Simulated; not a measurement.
# Sn (I4_1/amd): a series of runs

One crystal, Sn, is run at these levels: revPBE, PBE, BLYP, r2SCAN, LDA, PBEsol; tasks: band structure, elastic constants.

Program: an electronic-structure code. These are calculated values, not measurements. Logs are shortened: lines on timing, memory, paths and dates and some standing lists are left out, and cuts for length are marked.

### Step 1. The crystal as given

Symmetry: I4_1/amd, No. 141, tetragonal system. The conventional cell has a = 5.880 Å, b = 5.880 Å, c = 3.199 Å, α = 90.00°, β = 90.00°, γ = 90.00°. Sn (site symmetry -4m2) has 6 Sn at 3.05 to 3.20 Å as nearest neighbours.

### Step 2. Band structure, revPBE

Contents of input.yaml:

```yaml
crystal:
  lattice:
    - [-2.9401404553, 2.9401404553, 1.5993019889]
    - [2.9401404553, -2.9401404553, 1.5993019889]
    - [2.9401404553, 2.9401404553, -1.5993019889]
  atoms:
    - { symbol: Sn, position: [0.0, 0.0, 0.0] }
    - { symbol: Sn, position: [0.75, 0.25, 0.5] }
hamiltonian:
  xc: revpbe
  pseudopotentials: { kind: paw }
kpoints:
  mp_grid: { grid: [9, 9, 9] }
  band_path:
    path:
      - [[0.0, 0.0, 0.0], [0.0, 0.0, 0.5], [-0.5, 0.5, 0.5], [0.0, 0.0, 0.0], [0.3239715651, 0.3239715651, -0.3239715651], [0.25, 0.25, 0.25], [0.0, 0.5, 0.0], [-0.3239715651, 0.6760284349, 0.3239715651], [-0.5, 0.5, 0.5]]
      - [[0.0, 0.0, 0.5], [0.25, 0.25, 0.25]]
    npoints: 14
scf:
  occupations: { method: fermi_dirac, width: 0.05 }
  n_extra_bands: 6
output:
  forces: true
  stress: true
  eigenvalues: true
  fatbands: false
```

Potentials or basis: built-in PAW.

Command:

```sh
> dft run input.yaml --threads 2 --pin off --max-ram 5632MiB --backend cpu --events-out ev --progress --plain --runs-dir out
```

The program printed:

```text
Warning: RAYON_NUM_THREADS=2 ignored (pool sized by the plan → 2); use --threads N
scf.n_extra_bands = 6 over 14 filled bands (N_el = 28.0): the run solves 20 bands
Engine: dft, x86_64-unknown-linux-gnu
Pseudopotentials: kind: paw
Pseudopotential: Sn, paw, valence charge 14, recommended cutoff 420 eV (normal), Sn.paw
Functional definition: revPBE
  parameter kappa = 1.245
  parameter beta = 0.06672455060314922
  exchange = pbe_x(kappa = kappa, mu = beta*pi^2/3)
  correlation = pbe_c(beta = beta)
Crystal: 2 atoms, lattice volume = 55.300 Å³
Basis set: ecut = 420 eV, 1109 PW (Γ), exchange–correlation on 60×60×60 points (8 copies of the dense FFT grid, shifted against one another)
Bands: 20, of which v1, the nominal top of the filled ones, is band 14 counted from 1 (13 counted from 0)
Symmetry: 16 space group operations
Space group: I41/amd (ITA 141), of the structure as read, at distance tolerance 3.8e-5 Å
k-points: 75 of 729
Non-local potential: Sn, projectors of the file, l = 0: 2, l = 1: 2, l = 2: 2, l = 3: 2
PAW form: soft (Blöchl's): semilocal exchange-correlation on the pseudo side does not see the compensation charge
PAW frozen core: Sn, regenerated for the run's functional, and the local potential with it (the file was generated under x = pbe(κ = 0.804, μ = 0.2195149727645171), c = pbe(β = 0.06672455060314922))
PAW one-centre angular grid: Sn, 590 points (default); XC on 64 Gauss nodes
Initial density: superposition of atomic densities (neutral atoms: chi_scale 0, normalization atom), corrected by the library's trained network
Initial wavefunctions: pseudopotential atomic-orbital guess
Functional: x = revpbe(κ = 1.245, μ = 0.2195149727645171), c = pbe(β = 0.06672455060314922)
SCF iter   1: F=—  HF=-12060.488198 eV  |F-HF|=—  |Δ(HF+E_count)|=         —  Δρ=2.36e-3  dr2=1.42e-3  ethr=1.77e-3  ⟨swp⟩=6.3  Hψ=7930  notcnv=0  defer=2
preconditioner: auto → Kerker (q_TF=auto, 2.436 Å⁻¹)  [metal: Δε(μ)=0.013 eV  Ē_g=21.834 eV  σ=0.050 eV  W_gap=0.06  n_scr=16 (ndim 8)  ℏωp=26.4 eV  f_vac=0.000  D(μ)=0.95/eV (n_scr^D=4)]
SCF iter   2: F=—  HF=-12060.487167 eV  |F-HF|=—  |Δ(HF+E_count)|=   1.03e-3  Δρ=8.25e-4  dr2=2.37e-4  ethr=5.06e-6  ⟨swp⟩=2.0  Hψ=3049  notcnv=0  defer=12
SCF iter   3: F=—  HF=-12060.487210 eV  |F-HF|=—  |Δ(HF+E_count)|=   4.31e-5  Δρ=4.61e-4  dr2=8.20e-5  ethr=8.46e-7  ⟨swp⟩=1.0  Hψ=1418  notcnv=0  defer=12
SCF iter   4: F=—  HF=-12060.487230 eV  |F-HF|=—  |Δ(HF+E_count)|=   2.02e-5  Δρ=6.40e-5  dr2=3.38e-6  ethr=2.93e-7  ⟨swp⟩=2.0  Hψ=1719  notcnv=0  defer=12
SCF iter   5: F=—  HF=-12060.487231 eV  |F-HF|=—  |Δ(HF+E_count)|=   9.08e-7  Δρ=2.30e-5  dr2=2.94e-7  ethr=1.21e-8  ⟨swp⟩=3.0  Hψ=2505  notcnv=0  defer=12
SCF iter   6: F=-12060.487231 eV  HF=-12060.487231 eV  |F-HF|=2.09e-9  |Δ(HF+E_count)|=   1.88e-9  Δρ=3.60e-6  dr2=6.57e-9  ethr=3.57e-10  ⟨swp⟩=8.1  Hψ=8083  notcnv=0
SCF 1 converged in 6 iterations: F = -12060.487231 eV  dr2 = 6.57e-9
NSCF: frozen V_eff on 128 k-points
SCF converged after 6 iterations
Free energy (F): -12060.487231 eV
Harris-Foulkes:  -12060.487231 eV  (|F-HF|=2.09e-9)
Internal energy: -12060.479686 eV  (E = F + TS)
E sigma→0 (E₀):  -12060.483458 eV
Entropy (-TS):   -0.007545 eV (-3.773 meV/atom)
Fermi energy:    10.563313 eV
--- Per-component energies (eV) ---
  E_band       = -169.589411
  E_kinetic    = 372.469824
  E_local      = -1724.260046  (includes V_loc(G=0)·N_el)
  E_nonlocal   = -65.696917
  E_hartree    = 1074.612327
  E_xc         = -765.805538
  E_vxc        = -190.880683  (∫ρ·V_xc dr)
  E_paw        = -8284.096767  (= ΣΔE_a)
  E_vpaw       = -710.447582  (= ΣTr[D̂ρ^β])
  E_aug_tail   = -0.000001  (compensation charges beyond the density's cutoff)
  E_ewald      = -2667.740604
  E_core_change = 0.038035  (= ΣΔE_core)
  E_smearing   = -0.007545  (= −TS)
  E_closure    = -0.000000  (closes the sum)
  Σ components = -12060.487231   (vs F -12060.487231, Δ=0.00e0)
--- Forces (eV/Å), atoms counted from 1 ---
  atom   1  Sn    -0.00000000     0.00000000     0.00000000
  atom   2  Sn    -0.00000000    -0.00000000     0.00000000
  max |Σ_I F_I| component: 6.94e-18 eV/Å
--- Stress (GPa, compression-positive) ---
        2.604833      -0.000000      -0.000000
       -0.000000       2.604833       0.000000
       -0.000000       0.000000       2.156486
  P = ⅓ Tr σ = 2.4554 GPa (24.554 kbar)
--- Band table (eV; the first three rows and the last of 75) ---
  k-point 0: bands = ["-11.1258", "-11.0493", "-11.0068", "-10.9969", "-10.8563", "-10.8563", "-10.8462", "-10.8462", "-10.7640", "-10.6590", "-0.4385", "6.8816", "8.6115", "8.6115", "13.5205", "16.6921", "16.6921", "17.3124", "17.4199", "20.2529"]
  k-point 1: bands = ["-11.1161", "-11.0510", "-11.0031", "-10.9987", "-10.8609", "-10.8511", "-10.8436", "-10.8426", "-10.7697", "-10.6688", "-0.3291", "6.0618", "8.7414", "9.2256", "14.0283", "15.7627", "16.0967", "17.2722", "17.4102", "20.7845"]
  k-point 2: bands = ["-11.0883", "-11.0544", "-11.0175", "-10.9760", "-10.8756", "-10.8392", "-10.8385", "-10.8321", "-10.7857", "-10.6953", "-0.0009", "4.7284", "9.1274", "10.0505", "14.3452", "14.9145", "15.4403", "16.9602", "17.1250", "20.4337"]
  k-point 74: bands = ["-11.0612", "-11.0600", "-10.8983", "-10.8738", "-10.8721", "-10.8647", "-10.8526", "-10.8411", "-10.8361", "-10.8352", "2.7582", "3.1133", "5.8919", "6.2541", "15.5921", "15.5994", "19.1276", "19.6083", "22.1158", "22.8195"]
```

Wall time 9.6 s (2 threads of Intel Xeon at 2.50GHz (Skylake/Cascade Lake), shared host); peak memory 0.38 GiB.

What came out:

```
Free energy            : -12060.4872 eV
Pressure               : 2.5 GPa
Band gap on the k mesh : none (metal or under the smearing width)
```

Levels at the corners of the path, in eV from the Fermi level:
```
point  band 10  band 11  band 12  band 13  band 14  band 15  band 16  band 17  band 18  band 19
    Γ   -21.22   -11.00    -3.68    -1.95    -1.95     2.96     6.13     6.13     6.75     6.86
    X   -21.34    -8.80    -8.80     0.57     0.57     1.53     1.53     5.97     5.97     9.41
    M   -21.41    -7.50    -7.50    -4.73    -4.73     5.00     5.00     9.22     9.22    12.45
    Γ   -21.22   -11.00    -3.68    -1.95    -1.95     2.96     6.13     6.13     6.75     6.86
    Z   -21.30    -6.46    -5.54    -3.00    -2.86    -2.86     2.99     5.49     5.49     8.43
    P   -21.32    -5.93    -5.93    -3.48    -3.48     3.52     3.52     3.88     3.88     6.69
    N   -21.28    -6.87    -5.34    -2.32    -1.68    -1.12     2.24     2.81     4.59     7.10
   Z1   -21.30    -6.46    -5.54    -3.00    -2.86    -2.86     2.99     5.49     5.49     8.43
    M   -21.41    -7.50    -7.50    -4.73    -4.73     5.00     5.00     9.22     9.22    12.45
    X   -21.34    -8.80    -8.80     0.57     0.57     1.53     1.53     5.97     5.97     9.41
    P   -21.32    -5.93    -5.93    -3.48    -3.48     3.52     3.52     3.88     3.88     6.69
```

Caveat: spin-orbit coupling is left out, which moves the levels of the heavy elements; the PAW data sets come from PBE, with cores solved anew for the run's functional, which leaves a small shift of forces and pressure.

### Step 3. Elastic constants, PBE

Contents of input.yaml:

```yaml
crystal:
  lattice:
    - [-2.9401404553, 2.9401404553, 1.5993019889]
    - [2.9401404553, -2.9401404553, 1.5993019889]
    - [2.9401404553, 2.9401404553, -1.5993019889]
  atoms:
    - { symbol: Sn, position: [0.0, 0.0, 0.0] }
    - { symbol: Sn, position: [0.75, 0.25, 0.5] }
hamiltonian:
  xc: pbe
  pseudopotentials: { kind: paw }
kpoints:
  mp_grid: { grid: [7, 7, 7] }
scf:
  occupations: { method: fermi_dirac, width: 0.05 }
output:
  forces: true
  stress: true
elastic:
  mode: relaxed_ion
  stencil: two_point
```

Potentials or basis: built-in PAW.

Command:

```sh
> dft run input.yaml --threads 2 --pin off --max-ram 5632MiB --backend cpu --events-out ev --progress --plain --runs-dir out
```

The program printed:

```text
Warning: RAYON_NUM_THREADS=2 ignored (pool sized by the plan → 2); use --threads N
[... 3 set-up lines as earlier in the session ...]
Functional definition: PBE
  parameter kappa = 0.804
[... 3 set-up lines as earlier in the session ...]
Crystal: 2 atoms, lattice volume = 55.300 Å³
Basis set: ecut = 420 eV, 1109 PW (Γ), exchange–correlation on 60×60×60 points (8 copies of the dense FFT grid, shifted against one another)
Bands: 18, of which v1, the nominal top of the filled ones, is band 14 counted from 1 (13 counted from 0)
[... 2 set-up lines as earlier in the session ...]
k-points: 40 of 343
[... 5 set-up lines as earlier in the session ...]
Functional: x = pbe(κ = 0.804, μ = 0.2195149727645171), c = pbe(β = 0.06672455060314922)
SCF iter   1: F=—  HF=-12048.369256 eV  |F-HF|=—  |Δ(HF+E_count)|=         —  Δρ=1.16e-3  dr2=5.73e-4  ethr=1.77e-3  ⟨swp⟩=6.0  Hψ=3699  notcnv=0
preconditioner: auto → Kerker (q_TF=auto, 2.436 Å⁻¹)  [metal: Δε(μ)=0.040 eV  Ē_g=20.194 eV  σ=0.050 eV  W_gap=0.19  n_scr=16 (ndim 8)  ℏωp=26.4 eV  f_vac=0.000  D(μ)=1.26/eV (n_scr^D=4)]
SCF iter   2: F=—  HF=-12048.368203 eV  |F-HF|=—  |Δ(HF+E_count)|=   1.05e-3  Δρ=7.21e-4  dr2=2.95e-4  ethr=2.05e-6  ⟨swp⟩=2.0  Hψ=1572  notcnv=0
SCF iter   3: F=—  HF=-12048.368191 eV  |F-HF|=—  |Δ(HF+E_count)|=   1.15e-5  Δρ=3.61e-4  dr2=7.54e-5  ethr=1.05e-6  ⟨swp⟩=2.1  Hψ=1287  notcnv=0
SCF iter   4: F=—  HF=-12048.368206 eV  |F-HF|=—  |Δ(HF+E_count)|=   1.53e-5  Δρ=1.41e-4  dr2=6.26e-6  ethr=2.69e-7  ⟨swp⟩=3.0  Hψ=1292  notcnv=0
SCF iter   5: F=—  HF=-12048.368203 eV  |F-HF|=—  |Δ(HF+E_count)|=   3.66e-6  Δρ=4.04e-5  dr2=5.40e-7  ethr=2.23e-8  ⟨swp⟩=2.0  Hψ=1151  notcnv=0
SCF iter   6: F=—  HF=-12048.368200 eV  |F-HF|=—  |Δ(HF+E_count)|=   2.29e-6  Δρ=3.56e-6  dr2=5.53e-9  ethr=1.93e-9  ⟨swp⟩=2.0  Hψ=1280  notcnv=0
SCF iter   7: F=—  HF=-12048.368200 eV  |F-HF|=—  |Δ(HF+E_count)|=  2.73e-11  Δρ=2.54e-6  dr2=2.36e-9  ethr=1.98e-11  ⟨swp⟩=1.9  Hψ=814  notcnv=0
SCF iter   8: F=—  HF=-12048.368200 eV  |F-HF|=—  |Δ(HF+E_count)|=   1.32e-9  Δρ=7.83e-7  dr2=2.37e-10  ethr=8.44e-12  ⟨swp⟩=2.0  Hψ=1165  notcnv=0
SCF iter   9: F=—  HF=-12048.368200 eV  |F-HF|=—  |Δ(HF+E_count)|=  1.38e-10  Δρ=2.16e-7  dr2=1.63e-11  ethr=8.48e-13 (applied; sched 1.00e-12)  ⟨swp⟩=2.0  Hψ=1274  notcnv=0
SCF iter  10: F=-12048.368200 eV  HF=-12048.368200 eV  |F-HF|=3.64e-12  |Δ(HF+E_count)|=  1.46e-11  Δρ=8.24e-9  dr2=3.67e-14  ethr=1.00e-12  ⟨swp⟩=4.0  Hψ=3405  notcnv=0
SCF 1 converged in 10 iterations: F = -12048.368200 eV  dr2 = 3.67e-14
Crystal: 2 atoms, lattice volume = 55.190 Å³
Symmetry: 8 space group operations
k-points: 64 of 343
Initial density: handed on by an earlier stage of this run
Initial wavefunctions: pseudopotential atomic-orbital guess (no wavefunctions were taken with the density)
iter 1 solved again at ethr=1.05e-5 eV; its pass at ethr=3.10e-3 eV (dr2=2.93e-3 eV) is discarded
SCF iter   1: F=—  HF=-12048.369514 eV  |F-HF|=—  |Δ(HF+E_count)|=         —  Δρ=3.24e-3  dr2=3.83e-3  ethr=1.05e-5  ⟨swp⟩=2.0  Hψ=8193  notcnv=0
preconditioner: auto → Kerker (q_TF=auto, 2.437 Å⁻¹)  [metal: Δε(μ)=0.026 eV  Ē_g=20.154 eV  σ=0.050 eV  W_gap=0.13  n_scr=16 (ndim 8)  ℏωp=26.4 eV  f_vac=0.000  D(μ)=1.27/eV (n_scr^D=4)]
[... 303 lines left out ...]
SCF converged after 10 iterations
Free energy (F): -12048.368200 eV
Harris-Foulkes:  -12048.368200 eV  (|F-HF|=3.64e-12)
Internal energy: -12048.358595 eV  (E = F + TS)
E sigma→0 (E₀):  -12048.363398 eV
Entropy (-TS):   -0.009606 eV (-4.803 meV/atom)
Fermi energy:    10.404413 eV
--- Per-component energies (eV) ---
  E_band       = -171.319176
  E_kinetic    = 372.928395
  E_local      = -1725.318316  (includes V_loc(G=0)·N_el)
  E_nonlocal   = -64.782206
  E_hartree    = 1073.982290
  E_xc         = -765.123928
  E_vxc        = -192.082270  (∫ρ·V_xc dr)
  E_paw        = -8272.304226  (= ΣΔE_a)
  E_vpaw       = -710.029369  (= ΣTr[D̂ρ^β])
  E_aug_tail   = -0.000001  (compensation charges beyond the density's cutoff)
  E_ewald      = -2667.740604
  E_smearing   = -0.009606  (= −TS)
  E_closure    = 0.000000  (closes the sum)
  Σ components = -12048.368200   (vs F -12048.368200, Δ=0.00e0)
--- Forces (eV/Å), atoms counted from 1 ---
  atom   1  Sn    -0.00000000     0.00000000     0.00000000
  atom   2  Sn    -0.00000000     0.00000000     0.00000000
  max |Σ_I F_I| component: 1.39e-17 eV/Å
--- Stress (GPa, compression-positive) ---
        1.025578       0.000000      -0.000000
        0.000000       1.025578      -0.000000
       -0.000000       0.000000       1.626031
  P = ⅓ Tr σ = 1.2257 GPa (12.257 kbar)
--- Band table (eV; the first three rows and the last of 40) ---
  k-point 0: bands = ["-11.1771", "-11.0947", "-11.0569", "-11.0420", "-10.9019", "-10.9019", "-10.8917", "-10.8917", "-10.8130", "-10.7086", "-0.5335", "6.7609", "8.5272", "8.5272", "13.4560", "16.5842", "16.5842", "17.2044"]
  k-point 1: bands = ["-11.1611", "-11.0973", "-11.0519", "-11.0436", "-10.9098", "-10.8936", "-10.8878", "-10.8858", "-10.8223", "-10.7244", "-0.3527", "5.5840", "8.7415", "9.3758", "14.2830", "15.2729", "15.6804", "17.0803"]
  k-point 2: bands = ["-11.1162", "-11.1014", "-11.0722", "-11.0075", "-10.9364", "-10.8836", "-10.8773", "-10.8692", "-10.8459", "-10.7638", "0.1890", "3.8701", "9.3750", "10.3899", "13.4483", "14.1077", "16.4712", "16.6818"]
  k-point 39: bands = ["-11.1081", "-11.1059", "-10.9566", "-10.9246", "-10.9220", "-10.9126", "-10.8981", "-10.8863", "-10.8773", "-10.8768", "2.4958", "3.0437", "5.8476", "6.4071", "15.5200", "15.5328", "18.6579", "19.3839"]
--- Elastic constants: 4 strain directions × 2 members + reference (group order 16) ---
  dense FFT box of the reference and of every strained cell: 30×30×30
  strains applied: 11, 33, 23, 12; error gains: componentwise 1.00 (the most a stress slope's error grows in a printed constant), spectral 1.41 (1 for all six strains in a standard setting)
  C = ∂σ_k/∂η_j (tension-positive GPa; Voigt order 11 22 33 23 13 12):
       -96.557    224.890     32.429      0.000      0.000      0.000
       224.890    -96.557     32.429      0.000      0.000      0.000
        32.842     32.842     92.934      0.000      0.000     -0.000
         0.000      0.000      0.000     21.892      0.000      0.000
         0.000      0.000      0.000      0.000     21.892      0.000
         0.000      0.000      0.000      0.000      0.000      6.167
  reference stress σ⁰ (GPa):     -1.026     -1.026     -1.626      0.000      0.000     -0.000
  C* (energy form; C + prestress term) asymmetry max|C*_kj − C*_jk| = 1.874e-1 GPa — a small one proves nothing (zero by symmetry where the batch's group is 432, −43m or m−3m); a large one is finite-difference/SCF noise where every solve meets its electron count
  moduli (Voigt/Reuss/Hill, GPa): K = 53.35/53.34/53.34   G = -16.03/17.86/0.91   E = 2.73   ν = 0.491
  mechanically stable: NO (min eigenvalue of sym C = -321.45 GPa)
  harmonic check of the ions' relaxations: strain 11: 1 of 1 pair far from harmonic (see the warning)
  the stresses are not corrected for the forces that the relaxations left standing (`elastic.f_tol`)
  strain η (Voigt 11):  stress-route row diagonal C_11 = -96.56 GPa, energy-path curvature d²(F+E_count+ΔE)/dδ²/Ω₀ = -154.15 GPa
         δ    σ_11 (GPa)             F (eV)   n_scf  n_hpsi   n_pw
    -2.000e-3      -0.8005      -12048.3676105       3   14116   1109   relax 8 steps, max|allowed force component| 3.14e-5 eV/Å
     2.000e-3      -1.1867      -12048.3690091       3   14033   1109   relax 7 steps, max|allowed force component| 5.06e-6 eV/Å
  strain η (Voigt 33):  stress-route row diagonal C_33 = 92.93 GPa, energy-path curvature d²(F+E_count+ΔE)/dδ²/Ω₀ = 92.97 GPa
         δ    σ_33 (GPa)             F (eV)   n_scf  n_hpsi   n_pw
    -2.000e-3      -1.8164      -12048.3670140       8   13951   1109   relax 0 steps, max|allowed force component| 8.67e-18 eV/Å
     2.000e-3      -1.4446      -12048.3692632       6   11502   1109   relax 0 steps, max|allowed force component| 1.73e-18 eV/Å
  strain η (Voigt 23):  stress-route row diagonal C_44 = 21.89 GPa, energy-path curvature d²(F+E_count+ΔE)/dδ²/Ω₀ = 22.56 GPa
         δ    σ_23 (GPa)             F (eV)   n_scf  n_hpsi   n_pw
    -2.000e-3      -0.0438      -12048.3681872       3   21843   1109   relax 3 steps, max|allowed force component| 3.99e-5 eV/Å
     2.000e-3       0.0438      -12048.3681872       3   21890   1109   relax 3 steps, max|allowed force component| 3.99e-5 eV/Å
  strain η (Voigt 12):  stress-route row diagonal C_66 = 6.17 GPa, energy-path curvature d²(F+E_count+ΔE)/dδ²/Ω₀ = 6.64 GPa
         δ    σ_12 (GPa)             F (eV)   n_scf  n_hpsi   n_pw
    -2.000e-3      -0.0123      -12048.3681985       6   19077   1109   relax 0 steps, max|allowed force component| 3.47e-18 eV/Å
     2.000e-3       0.0123      -12048.3681985       5   17168   1109   relax 0 steps, max|allowed force component| 3.47e-18 eV/Å
```

elastic_members.tsv:

```text
# convention: tension-positive GPa; Voigt order 11 22 33 23 13 12; engineering shear strains; stresses and constants hold the Pulay correction, whose part of sigma0, of c and of each member's stress the lines and columns named pulay_correction_..._gpa give (of c_energy it is that of c and, on the columns of strains 1 to 3, that of sigma0; of a layer's constants it is that of c in the plane, times a tenth of its plane spacing in ang); where a line pulay_correction_withheld stands none holds it
[... 16 lines left out ...]
5	2.0000000000e-3	-1.0253369329e0	-1.0253369329e0	-1.6263284552e0	-0.0000000000e0	2.4427735134e-18	1.2334141397e-2	-1.2048368198e4	-1.2048363402e4	5	17168	1109	0	3.4694469520e-18	0.0000000000e0	-3.1496848581e-2	-3.1496848581e-2	-3.2171426332e-2	1.2722778715e-20	-0.0000000000e0	2.2280582190e-5	9.0355162720e-6	0.0000000000e0
```

Wall time 2.3 min (2 threads of Intel Xeon at 2.50GHz (Skylake/Cascade Lake), shared host); peak memory 0.43 GiB.

What came out:

```yaml
Free_energy: -12048.3682 eV
Pressure: 1.2 GPa
Band_gap_on_the_k_mesh: none (metal or under the smearing width)
Voigt_bulk_modulus: 53 GPa
```

Stress tensor (GPa, compression positive):
```
1.03 0.00 0.00
0.00 1.03 0.00
0.00 0.00 1.63
```

Elastic tensor in Voigt notation (GPa, in the Cartesian axes of the cell as first typed):
```
-97 225  32   0   0   0
225 -97  32   0   0   0
 33  33  93   0   0   0
  0   0   0  22   0   0
  0   0   0   0  22   0
  0   0   0   0   0   6
```

Caveat: the elastic tensor has a negative eigenvalue, so either the cell is unstable as it stands or the mesh is too thin.

(Part 1 of 2 ends here.)
